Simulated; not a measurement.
Method: DFT PBE, scalar-relativistic, plane waves, PAW. Cutoff 420 eV, Γ-centred meshes of about 0.25 Å⁻¹ or finer for metals and 0.3 Å⁻¹ for insulators (2π included), Gaussian smearing. No spin polarisation.

A is a structure of YbIr2 on record, a cell as deposited in COD. B is the lowest cell that a search over 37 trial structures found without seeing A, relaxed at this level.

A.

```
Yb Ir
1.0
     0.00000    3.73500    3.73500
     3.73500    0.00000    3.73500
     3.73500    3.73500    0.00000
Yb Ir
2 4
Direct
  0.00000 0.00000 0.00000
  0.25000 0.25000 0.25000
  0.62500 0.62500 0.62500
  0.12500 0.62500 0.62500
  0.62500 0.62500 0.12500
  0.62500 0.12500 0.62500
```

B.

```
Yb Ir
1.0
     0.00000    3.77556    3.77556
     3.77556    0.00000    3.77556
     3.77556    3.77556    0.00000
Yb Ir
2 4
Direct
  0.50000 0.50000 0.50000
  0.75000 0.75000 0.75000
  0.12500 0.12500 0.12500
  0.62500 0.12500 0.12500
  0.12500 0.62500 0.12500
  0.12500 0.12500 0.62500
```

Question: Relax A in the same way. Is it the structure of B, and which is lower?

Answer: A relaxes into the same structure; its volume changes by 3.3 % to 17.94 Å³/atom. The two are level, and the search found it.

These runs have no spin–orbit coupling, which can matter for Ir. The cell is a metal run without spin; a magnetic state may lie lower. The 4f shell of Yb is treated without a Hubbard U.

Some structure types and database cells were kept out of the candidates from the start, so a known form may be missing.

Cost: 3 of the runs behind this (PBE cell relaxation; inputs of 6 atoms) needed 66 to 70 s of wall time each, on one thread of Arm Neoverse V1. Launch command: `dft run input.yaml --threads 1 --pin off --max-ram 2560MiB --backend cpu --events-out ev --progress --plain --runs-dir out`. The hosts were shared, and the program was a development build.
